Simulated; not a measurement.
A point defect in BN

Theory: DFT PBE+D3(BJ), scalar-relativistic, plane waves, PAW. Settings: 420 eV cutoff, 2×2×2 k-mesh, shifted by half a step, Gaussian smearing of 0.01 eV, collinear spin in charge 0 alone.

Host crystal, relaxed:

```
B N
1.0
     1.25306    0.72345    3.29488
    -1.25306    0.72345    3.29488
     0.00000   -1.44691    3.29488
B N
1 1
Direct
  0.99970 0.99970 0.99970
  0.33274 0.33274 0.33274
```

Supercell of 32 atoms, rows in host cell vectors: -1 3 -1; -1 -1 3; 3 -1 -1. Atoms relax at the host's cell from a start displaced at random by 0.06 Å near the defect, so other minima may exist. The cell is small, so energies carry finite-size errors of tenths of an eV. The host's Kohn–Sham gap is 4.16 eV. Atoms are taken from and returned to the elements' standard states. Charged cells are corrected for image charges with the computed static dielectric tensor (mean 5.4) and aligned with the host's potential at far atoms (alignment terms reach 0.18 eV). No band-filling term is added, and the Fermi level counts from the host's valence band top.

Starting moments were lost in some runs.

The defect is an interstitial at (0.188, 0.500, 0.812) of the host cell.

```tsv
charge	E_f at the valence band top (eV)	over the neutral state (eV)	moment (μB)	largest move (Å)	atoms near the site
+1	-1.79	-3.91	0.00	0.86	1 B at 2.04 Å, 2 N at 2.19 Å, 1 N at 2.20 Å, 2 B at 2.25 Å, 1 B at 2.26 Å, 1 N at 2.35 Å, 2 N at 2.36 Å
0	2.12	0.00	1.00	0.51	2 N at 2.04 Å, 1 B at 2.06 Å, 1 N at 2.07 Å, 1 B at 2.21 Å, 2 B at 2.50 Å, 1 N at 2.65 Å
```

Among the charges computed the stable one is +1 at the valence band top, changing to 0 at 3.91 eV. Other sites of the defect weren't tried.

(1) Which element is it? Judge by the nearest distance in charge 0 and covalent radii.
A. Ca
B. Sc
C. Li
D. Y
E. Be

## Answers

(1) C. The nearest neighbour is N at 2.04 Å, and the summed covalent radii with N are 1.67 Å for Be, 2.47 Å for Ca, 1.99 Å for Li, 2.41 Å for Sc, 2.61 Å for Y, so Li fits best. Bonds can miss such sums by a tenth of an ångström or more.

This form isn't the usual stable structure of the compound.

Wall-clock times, where recorded: PBE+D3(BJ) single point (32 atoms), 1.3 s on 4 threads of Intel Xeon Platinum 8259CL (Skylake/Cascade Lake); PBE+D3(BJ) relaxation (2 runs, 33 atoms), 14 to 85 s each on 4 threads of Intel Xeon 6975P-C (Granite Rapids). Launch command: `dft run input.yaml --threads 4 --pin off --max-ram 10240MiB --backend cpu --events-out ev --progress --plain --runs-dir out`. The times give a sense of scale, and aren't a controlled comparison. The machines were shared with other jobs. The program was a development build.
